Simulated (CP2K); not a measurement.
# Al2O3 (P1) in CP2K: a series of runs

One crystal, Al2O3, is run at these levels: PBE; tasks: atomic charges.

Everything below comes from runs of CP2K 2026.2. Logs are shortened: lines on timing, memory, paths and dates and some standing lists are left out, and cuts for length are marked.

**1. The cell of the first run**

The typed cell holds 10 atoms: a = 2.884 Å, b = 4.996 Å, c = 9.772 Å, α = 104.81°, β = 98.49°, γ = 90.00°.

The cell comes from a database or a generator and needn't be the stable form of this composition.

**2. Atomic charges, PBE (atoms moved 0.3 Å in one direction)**

File al2o3_charges.inp:

```
&GLOBAL
  PROJECT al2o3_charges
  RUN_TYPE ENERGY_FORCE
  PRINT_LEVEL LOW
&END GLOBAL
&FORCE_EVAL
  METHOD QS
  STRESS_TENSOR ANALYTICAL
  &DFT
    BASIS_SET_FILE_NAME BASIS_MOLOPT_UCL
    BASIS_SET_FILE_NAME BASIS_MOLOPT
    POTENTIAL_FILE_NAME GTH_POTENTIALS
    &MGRID
      CUTOFF 700
      REL_CUTOFF 60
      NGRIDS 4
    &END MGRID
    &QS
      METHOD GPW
      EPS_DEFAULT 1.0E-9
    &END QS
    &KPOINTS
      SCHEME MONKHORST-PACK 7 4 3
      GAMMA_CENTERED T
      SYMMETRY T
      SYMMETRY_BACKEND SPGLIB
    &END KPOINTS
    &SCF
      SCF_GUESS ATOMIC
      EPS_SCF 1.0E-6
      MAX_SCF 100
      ADDED_MOS 26
      CHOLESKY OFF
      EPS_EIGVAL 1.0E-7
      &DIAGONALIZATION ON
        ALGORITHM STANDARD
      &END DIAGONALIZATION
      &MIXING ON
        METHOD BROYDEN_MIXING
        ALPHA 0.4
        BETA 1.5
        NBUFFER 8
      &END MIXING
      &SMEAR ON
        METHOD FERMI_DIRAC
        ELECTRONIC_TEMPERATURE [K] 580.226
      &END SMEAR
    &END SCF
    &XC
      &XC_FUNCTIONAL
        &GGA_X_PBE
        &END GGA_X_PBE
        &GGA_C_PBE
        &END GGA_C_PBE
      &END XC_FUNCTIONAL
    &END XC
    &PRINT
      &KPOINTS ON
      &END KPOINTS
      &MULLIKEN ON
      &END MULLIKEN
      &MO ON
        ENERGIES T
        OCCUPATION_NUMBERS T
        &EACH
          QS_SCF 0
        &END EACH
        ADD_LAST NUMERIC
      &END MO
      &LOWDIN ON
      &END LOWDIN
      &HIRSHFELD ON
        SHAPE_FUNCTION DENSITY
      &END HIRSHFELD
      &VORONOI ON
        VORONOI_RADII VDW
      &END VORONOI
    &END PRINT
  &END DFT
  &SUBSYS
    &CELL
      A 2.8843249500 0.0000000000 0.0000000000
      B 0.0000000000 4.9957973600 0.0000000000
      C -1.4421624700 -2.4978986800 9.3367544600
      PERIODIC XYZ
    &END CELL
    &COORD
      SCALED
      Al  0.9665237400 0.9173688000 0.8376077100
      Al  0.4665237400 0.4173688000 0.8376077100
      Al  0.6165160700 0.5673611300 0.1375923700
      Al  0.1165160700 0.0673611300 0.1375923700
      O   0.8611616100 0.2272649000 0.7859497200
      O   0.3611616100 0.7272649000 0.7859497200
      O   0.4723200600 0.1717566900 0.0082666400
      O   0.9723200600 0.6717566900 0.0082666400
      O   0.5834785300 0.9495818200 0.2305835600
      O   0.0834785300 0.4495818200 0.2305835600
    &END COORD
    &KIND Al
      BASIS_SET TZVP-MOLOPT-SR-GTH-q3
      POTENTIAL GTH-PBE-q3
    &END KIND
    &KIND O
      BASIS_SET TZVP-MOLOPT-GTH-q6
      POTENTIAL GTH-PBE-q6
    &END KIND
    &PRINT
      &ATOMIC_COORDINATES ON
      &END ATOMIC_COORDINATES
      &CELL ON
      &END CELL
      &SYMMETRY ON
      &END SYMMETRY
    &END PRINT
  &END SUBSYS
  &PRINT
    &FORCES ON
    &END FORCES
    &STRESS_TENSOR ON
    &END STRESS_TENSOR
  &END PRINT
&END FORCE_EVAL
```

Potentials or basis: GTH_POTENTIALS Al GTH-PBE-q3, O GTH-PBE-q6; TZVP-MOLOPT-SR-GTH, TZVP-MOLOPT-GTH basis.

Run with:

```
OMP_NUM_THREADS=1 cp2k.psmp -i al2o3_charges.inp -o al2o3_charges.out
```

al2o3_charges.out:

```text

 CP2K| version string:                                       CP2K version 2026.2
 CP2K| Input file name                                         al2o3_charges.inp

 GLOBAL| Force Environment number                                              1
 GLOBAL| Basis set file name                                    BASIS_MOLOPT_UCL
 GLOBAL| Potential file name                                      GTH_POTENTIALS
 GLOBAL| MM Potential file name                                     MM_POTENTIAL
 GLOBAL| Coordinate file name                                      __STD_INPUT__
 GLOBAL| Method name                                                        CP2K
 GLOBAL| Project name                                              al2o3_charges
 GLOBAL| Run type                                                   ENERGY_FORCE
 GLOBAL| FFT library                                                       FFTW3
 GLOBAL| Diagonalization library                                       ScaLAPACK
 GLOBAL| Cholesky decomposition library                                ScaLAPACK
 GLOBAL| DGEMM library                                                      BLAS
 GLOBAL| Direct generalized diagonalization requested                          F
 GLOBAL| Matrix multiplication library                                 ScaLAPACK
 GLOBAL| Global print level                                                  LOW
 GLOBAL| Total number of message passing processes                             1
 GLOBAL| Number of threads for this process                                    1
 GLOBAL| CPU model name                                                  UNKNOWN

 CELL| Volume [angstrom^3]:                                           134.537991
 CELL| Vector a [angstrom]:       2.884     0.000     0.000   |a| =     2.884325
 CELL| Vector b [angstrom]:       0.000     4.996     0.000   |b| =     4.995797
 CELL| Vector c [angstrom]:      -1.442    -2.498     9.337   |c| =     9.772119
 CELL| Angle (b,c), alpha [degree]:                                   104.810020
 CELL| Angle (a,c), beta  [degree]:                                    98.486669
 CELL| Angle (a,b), gamma [degree]:                                    90.000000
 CELL| Numerically orthorhombic:                                              NO
 CELL| Periodicity                                                           XYZ

 CELL_REF| Volume [angstrom^3]:                                       134.537991
 CELL_REF| Vector a [angstrom     2.884     0.000     0.000   |a| =     2.884325
 CELL_REF| Vector b [angstrom     0.000     4.996     0.000   |b| =     4.995797
 CELL_REF| Vector c [angstrom    -1.442    -2.498     9.337   |c| =     9.772119
 CELL_REF| Angle (b,c), alpha [degree]:                               104.810020
 CELL_REF| Angle (a,c), beta  [degree]:                                98.486669
 CELL_REF| Angle (a,b), gamma [degree]:                                90.000000
 CELL_REF| Numerically orthorhombic:                                          NO
 CELL_REF| Periodicity                                                       XYZ

[... 8 lines left out ...]
 TOTAL NUMBERS AND MAXIMUM NUMBERS

  Total number of            - Atomic kinds:                                   2
                             - Atoms:                                         10
                             - Shell sets:                                    10
                             - Shells:                                        70
                             - Primitive Cartesian functions:                 58
                             - Cartesian basis functions:                    180
                             - Spherical basis functions:                    170

  Maximum angular momentum of- Orbital basis functions:                        2
                             - Local part of the GTH pseudopotential:          2
                             - Non-local part of the GTH pseudopotential:      2

 MODULE QUICKSTEP: ATOMIC COORDINATES IN ANGSTROM

   Atom Kind Element         X             Y             Z       Z(eff)     Mass
      1    1 Al   13      1.579802      2.490729      7.820538   3.0000  26.9815
      2    1 Al   13      0.137640     -0.007169      7.820538   3.0000  26.9815
      3    1 Al   13      1.579802      2.490729      1.284666   3.0000  26.9815
      4    1 Al   13      0.137640     -0.007169      1.284666   3.0000  26.9815
      5    2 O     8      1.350403     -0.827853      7.338220   6.0000  15.9994
      6    2 O     8     -0.091760      1.670045      7.338220   6.0000  15.9994
      7    2 O     8      1.350403      0.837412      0.077184   6.0000  15.9994
      8    2 O     8      2.792565      3.335311      0.077184   6.0000  15.9994
      9    2 O     8      1.350403      4.167944      2.152902   6.0000  15.9994
     10    2 O     8     -0.091760      1.670045      2.152902   6.0000  15.9994

 Crystal Symmetry Information
[... 32 lines left out ...]
[... 773 lines left out ...]
 MO|     49               0.739337              20.118373               0.000000
 MO|     50               0.746710              20.319012               0.000000
 MO| Sum:                                                              48.000000
 MO| E(Fermi):            0.150931 a.u.          4.107031 eV

 [... the levels of further k-points ...]

 !-----------------------------------------------------------------------------!
                     Mulliken Population Analysis

 #  Atom  Element  Kind  Atomic population                           Net charge
       1     Al       1          2.076327                              0.923673
       2     Al       1          2.076159                              0.923841
       3     Al       1          2.089299                              0.910701
       4     Al       1          2.089491                              0.910509
       5     O        2          6.447039                             -0.447039
       6     O        2          6.446986                             -0.446986
       7     O        2          6.843115                             -0.843115
       8     O        2          6.843137                             -0.843137
       9     O        2          6.544183                             -0.544183
      10     O        2          6.544264                             -0.544264
 # Total charge                             48.000000                  0.000000

 !-----------------------------------------------------------------------------!

 !-----------------------------------------------------------------------------!
                           Hirshfeld Charges

  #Atom  Element  Kind  Ref Charge     Population                    Net charge
      1       Al     1       3.000          2.464                         0.536
      2       Al     1       3.000          2.464                         0.536
      3       Al     1       3.000          2.611                         0.389
      4       Al     1       3.000          2.611                         0.389
      5       O      2       6.000          6.329                        -0.329
      6       O      2       6.000          6.329                        -0.329
      7       O      2       6.000          6.246                        -0.246
      8       O      2       6.000          6.246                        -0.246
      9       O      2       6.000          6.349                        -0.349
     10       O      2       6.000          6.349                        -0.349

  Total Charge                                                           -0.000
 !-----------------------------------------------------------------------------!

 VORONOI| Collecting electron density from MPI ranks and sending to library...
 VORONOI| Voronoi integration finished.

 LOWDIN POPULATION ANALYSIS

 #  Atom  Element  Kind  Atomic population                           Net charge
       1     Al       1          3.095940                             -0.095940
       2     Al       1          3.095936                             -0.095936
       3     Al       1          3.222346                             -0.222346
       4     Al       1          3.222352                             -0.222352
       5     O        2          5.787677                              0.212323
       6     O        2          5.787675                              0.212325
       7     O        2          5.992490                              0.007510
       8     O        2          5.992492                              0.007508
       9     O        2          5.901544                              0.098456
      10     O        2          5.901547                              0.098453
 # Total charge                             48.000000                 -0.000000

 ENERGY| Total FORCE_EVAL ( QS ) energy [hartree]           -104.982441063261717

 FORCES| Atomic forces [hartree/bohr]
 FORCES|   Atom     x               y               z               |f|
 FORCES|      1 -1.18232865E-01  5.68980682E-02  7.89425086E-02   1.53128444E-01
 FORCES|      2 -1.18234688E-01  5.68994280E-02  7.89432615E-02   1.53130744E-01
 FORCES|      3 -5.05202194E-02  1.76125102E-02  6.48232351E-02   8.40508471E-02
 FORCES|      4 -5.05189402E-02  1.76115361E-02  6.48239075E-02   8.40503927E-02
 FORCES|      5  1.22470132E-01 -5.64688379E-02 -6.44534474E-02   1.49472104E-01
 FORCES|      6  1.20755103E-01 -5.64549214E-02 -6.47204210E-02   1.48181261E-01
 FORCES|      7  1.67015288E-03  2.04146757E-03 -4.77649353E-02   4.78377053E-02
 FORCES|      8  3.41359840E-03  2.02774066E-03 -4.75144618E-02   4.76800636E-02
 FORCES|      9  4.36236121E-02 -1.99286551E-02 -3.12017033E-02   5.72164060E-02
 FORCES|     10  4.55943621E-02 -1.99142018E-02 -3.08782561E-02   5.85567074E-02
 FORCES| Sum     2.02478081E-05  3.24134616E-04  9.99687939E-04
 FORCES| Total atomic force                                       1.05111807E-03

 STRESS| Analytical stress tensor [bar]
 STRESS|                        x                   y                   z
 STRESS|      x        1.37555104748E+05  -1.59962720538E+05  -3.97453920391E+04
 STRESS|      y       -1.59962720538E+05   6.47592288349E+04   6.38364082141E+03
 STRESS|      z       -3.97453920391E+04   6.38364082141E+03   1.58032470965E+04
 STRESS| 1/3 Trace                                             7.27058602265E+04
 STRESS| Determinant                                          -2.90333707339E+14

 STRESS| Eigenvectors and eigenvalues of the analytical stress tensor [bar]
 STRESS|                        1                   2                   3
 STRESS| Eigenvalues  -6.78007897116E+04   1.58561937434E+04   2.70062176648E+05
 STRESS|      x           0.625026711517     -0.045144108388      0.779296874989
 STRESS|      y           0.742653340613     -0.273103168444     -0.611457827705
 STRESS|      z           0.240432164167      0.960924902822     -0.137170352374
```

Wall time 2.9 min (1 thread of Arm Neoverse V1, shared host); peak memory 0.72 GiB.

Results:

| Item | Value |
| --- | --- |
| Free energy | -2856.7175 eV |
| Pressure | 7.3 GPa |
| Largest force | 7.874 eV/Å |
| Band gap on the k mesh | 2.34 eV |
| Mulliken charges | Al +0.92, +0.91; O -0.45, -0.84, -0.54 e |
| Hirshfeld charges | Al +0.54, +0.39; O -0.33, -0.25, -0.35 e |
| Voronoi charges | Al -0.58, -0.59, -0.40; O +0.78, -0.02, -0.03, +0.23 e |

Forces on the atoms (eV/Å):
```
Al  -6.080  2.926  4.059
Al  -6.080  2.926  4.059
Al  -2.598  0.906  3.333
Al  -2.598  0.906  3.333
O    6.298 -2.904 -3.314
O    6.209 -2.903 -3.328
O    0.086  0.105 -2.456
O    0.176  0.104 -2.443
O    2.243 -1.025 -1.604
O    2.345 -1.024 -1.588
```

Stress tensor (GPa, compression positive):
```
 13.76 -16.00  -3.97
-16.00   6.48   0.64
 -3.97   0.64   1.58
```

Caveat: Mulliken charges move with the basis; an odd mesh through Γ misses points on the zone boundary, where band edges often lie; the basis of atomic orbitals isn't converged, which shifts pressures, moduli and gaps; forces of over 1 eV/Å show positions far from the minimum, so gaps and moduli don't describe the material at rest.

**3. Atomic charges, PBE (atoms moved 0.3 Å in one direction)**

Edit al2o3_charges.inp of step 2 so:

```diff
@@ -9,5 +9,4 @@
   &DFT
-    BASIS_SET_FILE_NAME BASIS_MOLOPT_UCL
-    BASIS_SET_FILE_NAME BASIS_MOLOPT
-    POTENTIAL_FILE_NAME GTH_POTENTIALS
+    BASIS_SET_FILE_NAME BASIS_MOLOPT_UZH
+    POTENTIAL_FILE_NAME POTENTIAL_UZH
     &MGRID
@@ -100,3 +99,3 @@
     &KIND Al
-      BASIS_SET TZVP-MOLOPT-SR-GTH-q3
+      BASIS_SET TZVP-MOLOPT-PBE-GTH-q3
       POTENTIAL GTH-PBE-q3
@@ -104,3 +103,3 @@
     &KIND O
-      BASIS_SET TZVP-MOLOPT-GTH-q6
+      BASIS_SET TZVP-MOLOPT-PBE-GTH-q6
       POTENTIAL GTH-PBE-q6
```

Potentials or basis: POTENTIAL_UZH Al GTH-PBE-q3, O GTH-PBE-q6; TZVP-MOLOPT-PBE-GTH basis.

Run with:

```
OMP_NUM_THREADS=1 cp2k.psmp -i al2o3_charges.inp -o al2o3_charges.out
```

It took 1.9 min on 1 thread of Arm Neoverse V1, shared host; peak memory 0.74 GiB.

Results (log left out):

```
Free energy            : -2856.4417 eV
Pressure               : 7.6 GPa
Largest force          : 7.970 eV/Å
Band gap on the k mesh : 2.32 eV
Mulliken charges       : Al +1.42, +1.44; O -0.85, -1.19, -0.82 e
Hirshfeld charges      : Al +0.53, +0.39; O -0.33, -0.25, -0.35 e
Voronoi charges        : Al -0.58, -0.59, -0.40, -0.41; O +0.78, -0.02, -0.03, +0.23 e
```

Forces in eV/Å, atoms in the order of the input:
```
Al  -6.153  2.973  4.100
Al  -6.153  2.973  4.100
Al  -2.626  0.918  3.303
Al  -2.626  0.918  3.303
O    6.368 -2.952 -3.357
O    6.283 -2.952 -3.371
O    0.104  0.108 -2.501
O    0.189  0.107 -2.489
O    2.259 -1.040 -1.528
O    2.356 -1.039 -1.512
```

Stress tensor (GPa, compression positive):
```
 14.15 -16.20  -4.07
-16.20   6.81   0.67
 -4.07   0.67   1.82
```

Levels at points of the mesh, in eV from the valence-band top:
```tsv
k point	band 20	band 21	band 22	band 23	band 24	band 25	band 26	band 27	band 28	band 29
(0.00, 0.00, 0.00)	-1.25	-0.98	-0.75	-0.68	0.00	2.32	4.60	4.87	5.70	6.68
(0.00, 0.50, 0.00)	-2.26	-0.81	-0.81	-0.54	-0.54	4.30	4.30	5.61	5.61	7.96
```

Caveat: Mulliken charges move with the basis; an odd mesh through Γ misses points on the zone boundary, where band edges often lie; the basis of atomic orbitals isn't converged, which shifts pressures, moduli and gaps; forces of over 1 eV/Å show positions far from the minimum, so gaps and moduli don't describe the material at rest.

**4. Atomic charges, PBE (atoms moved 0.3 Å in one direction)**

Edit al2o3_charges.inp of step 3 so:

```diff
@@ -99,3 +99,3 @@
     &KIND Al
-      BASIS_SET TZVP-MOLOPT-PBE-GTH-q3
+      BASIS_SET TZV2P-MOLOPT-PBE-GTH-q3
       POTENTIAL GTH-PBE-q3
@@ -103,3 +103,3 @@
     &KIND O
-      BASIS_SET TZVP-MOLOPT-PBE-GTH-q6
+      BASIS_SET TZV2P-MOLOPT-PBE-GTH-q6
       POTENTIAL GTH-PBE-q6
```

Potentials or basis: POTENTIAL_UZH Al GTH-PBE-q3, O GTH-PBE-q6; TZV2P-MOLOPT-PBE-GTH basis.

Run with:

```
OMP_NUM_THREADS=1 cp2k.psmp -i al2o3_charges.inp -o al2o3_charges.out
```

Wall time 6 min (1 thread of Arm Neoverse V1, shared host); peak memory 1.3 GiB.

It converged, with:

- Free energy: -2857.3097 eV
- Pressure: 7.0 GPa
- Largest force: 7.775 eV/Å
- Band gap on the k mesh: 2.38 eV
- Mulliken charges: Al +1.60, +1.43; O -0.95, -0.96, -1.23, -0.85 e
- Hirshfeld charges: Al +0.53, +0.38; O -0.33, -0.24, -0.35 e
- Voronoi charges: Al -0.60, -0.61, -0.42; O +0.81, +0.80, -0.01, -0.02, +0.24 e

Forces in eV/Å, atoms in the order of the input:
```
Al  -6.004  2.915  3.989
Al  -6.004  2.916  3.989
Al  -2.534  0.910  3.271
Al  -2.534  0.910  3.271
O    6.239 -2.897 -3.225
O    6.154 -2.896 -3.239
O    0.040  0.108 -2.426
O    0.125  0.108 -2.413
O    2.210 -1.030 -1.591
O    2.308 -1.029 -1.575
```

Stress tensor (GPa, compression positive):
```
 13.58 -16.12  -3.97
-16.12   6.23   0.64
 -3.97   0.64   1.29
```

Levels at points of the mesh, in eV from the valence-band top:
```tsv
k point	band 22	band 23	band 24	band 25	band 26	band 27
(0.00, 0.00, 0.00)	-0.76	-0.67	0.00	2.38	4.60	4.97
(0.00, 0.50, 0.00)	-0.82	-0.54	-0.54	4.37	4.37	5.62
```

Caveat: Mulliken charges move with the basis; an odd mesh through Γ misses points on the zone boundary, where band edges often lie; the basis of atomic orbitals isn't converged, which shifts pressures, moduli and gaps; forces of over 1 eV/Å show positions far from the minimum, so gaps and moduli don't describe the material at rest.

**5. Overview**

```tsv
potentials or basis	gap on the mesh (eV)	pressure (GPa)	largest force (eV/Å)
GTH_POTENTIALS Al GTH-PBE-q3, O GTH-PBE-q6; TZVP-MOLOPT-SR-GTH, TZVP-MOLOPT-GTH basis	2.34	7.3	7.87
POTENTIAL_UZH Al GTH-PBE-q3, O GTH-PBE-q6; TZVP-MOLOPT-PBE-GTH basis	2.32	7.6	7.97
POTENTIAL_UZH Al GTH-PBE-q3, O GTH-PBE-q6; TZV2P-MOLOPT-PBE-GTH basis	2.38	7.0	7.78
```

Alike in all rows: task atomic charges; level PBE; no spin polarisation; cell atoms moved 0.3 Å in one direction; k mesh 7 × 4 × 3; smearing fermi-dirac 0.05 eV.

Caveats: an odd mesh through Γ misses points on the zone boundary, where band edges often lie; the basis of atomic orbitals isn't converged, which shifts pressures, moduli and gaps; forces of over 1 eV/Å show positions far from the minimum, so gaps and moduli don't describe the material at rest.

Total energies depend on the potentials used, so only differences within one code and one set of settings carry meaning.
